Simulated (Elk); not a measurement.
## Dy: Kohn–Sham core eigenvalues

```
CELL_PARAMETERS angstrom
3.59030 0.00000 0.00000
-1.79515 3.10929 0.00000
0.00000 0.00000 5.64750
ATOMIC_POSITIONS crystal
Dy 0.33333 0.66667 0.25000
Dy 0.66667 0.33333 0.75000
```

Atoms are numbered in the order listed.

The cell comes from COD entry 9008495, which wasn't checked; take it as a given geometry.

Semilocal functionals without a Hubbard term describe localised f shells poorly; where the shell is localised, the real material differs.

Runs of this kind can end on a higher state of the open shell or of the magnetic order, so this needn't be the ground state of the method.

Computed with DFT, PBE, all-electron APW+lo, Dirac cores, scalar-relativistic bands (Elk 11.2.3 with local patches).

The runs use a Γ-centred 9×9×5 k mesh, Fermi–Dirac smearing of 0.0544 eV, R·Kmax = 8 on the mean sphere radius, lmax = 10, spin-polarised from start moments Dy1 up, Dy2 up, ending with a cell moment of 9.75 μB; no run of a second program bears this one out, and levels, gaps and moments can depend on Elk's basis and start.

Levels are Kohn–Sham eigenvalues in eV below the Fermi level. Cores are solved by the Dirac equation on point nuclei, without Breit or QED terms; the bands are scalar-relativistic. These are initial-state values: measured binding energies are usually larger (except deep s levels of the heaviest atoms), while splittings and shifts carry over better.

Dy1 (sphere radius 2.80 bohr, 64.19 e inside): 1s 53602.0, 2s 8920.4, 2p1/2 8482.9, 2p3/2 7682.7, 3s 1985.29, 3p1/2 1794.64, 3p3/2 1628.45, 3d3/2 1301.13, 3d5/2 1264.85, 4s 391.97, 4p1/2 316.76, 4p3/2 279.54, 4d3/2 155.75, 4d5/2 148.99

**Question.** What are the spin–orbit splittings of the core shells of Dy1?

**Answer.** 2p 800.2 eV, 3p 166.2 eV, 3d 36.3 eV, 4p 37.2 eV, 4d 6.8 eV.

Run time: the Elk run behind this (2 atoms in its input) needed 3.2 min of wall time on one thread (processor not recorded).
